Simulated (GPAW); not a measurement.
# Ge: relaxation of cell and atoms with BLYP

The system is Ge.

```
Ge
1.0
    -2.57449    2.57449    1.39741
     2.57449   -2.57449    1.39741
     2.57449    2.57449   -1.39741
Ge
2
Direct
  0.50000 0.50000 0.00000
  0.25000 0.75000 0.50000
```

This isn't the form of Ge at room conditions, which is diamond.

| Item | Value |
| --- | --- |
| Program | GPAW 26.7.0 |
| Task | relaxation of cell and atoms |
| Functional | BLYP |
| Potentials or basis | PAW data sets generated in the run's folder for this functional |
| Cutoff | 600 eV |
| Basis | pw |
| k mesh | 11 × 11 × 11 |
| Occupations | fermi-dirac, width 0.05 eV |
| Spin | no spin polarisation |
| Eigensolver | davidson |
| Maxiter | 150 |
| Optimizer | BFGS |
| Fmax | 0.02 eV/Å |
| Max steps | 40 |
| Convergence | density=1e-05 forces=0.0001 |

```yaml
Relaxed_volume: 21.22 Å³/atom
Relaxed_cell: a = 4.081 Å, b = 4.081 Å, c = 4.081 Å, α = 97.37°, β = 97.37°, γ = 138.04°
Space_group_after_relaxing_to_0.05_Å: I4_1/amd (No. 141)
Energy_gained_by_relaxing: 71.5 meV/atom
Ionic_steps: 5
Pressure_after_relaxing: 0.0 GPa
Band_gap_on_the_k_mesh: none (metal or under the smearing width)
```

Stress tensor (GPa, compression positive):
```
-0.04  0.00  0.00
 0.00 -0.04  0.00
 0.00  0.00  0.09
```

The path:
```
step  energy change (eV)  largest force (eV/Å)  pressure (GPa)  volume (Å³)
   1              0.0000                0.0000            9.57        37.05
   2             -0.0474                0.0000            7.47        37.94
   3             -0.1405                0.0000            0.95        41.70
   4             -0.1429                0.0000            0.12        42.34
   5             -0.1429                0.0000            0.00        42.44
```

Final structure:
```
Ge
1.0
    -2.69455    2.69455    1.46142
     2.69455   -2.69455    1.46142
     2.69455    2.69455   -1.46142
Ge
2
Direct
  0.50000 0.50000 0.00000
  0.25000 0.75000 0.50000
```

Levels at points of the mesh, in eV from the Fermi level:
| k point | band 1 | band 2 | band 3 | band 4 | band 5 | band 6 | band 7 |
| --- | --- | --- | --- | --- | --- | --- | --- |
| (0.00, 0.00, 0.00) | -12.16 | -4.69 | -1.90 | -1.90 | 4.04 | 6.64 | 6.64 |

Wall time 2.6 min on 1 thread of Arm Neoverse V1, on a shared host, peak memory 0.32 GiB.

Caveat: the real-space grid changes only in steps as the cell moves.
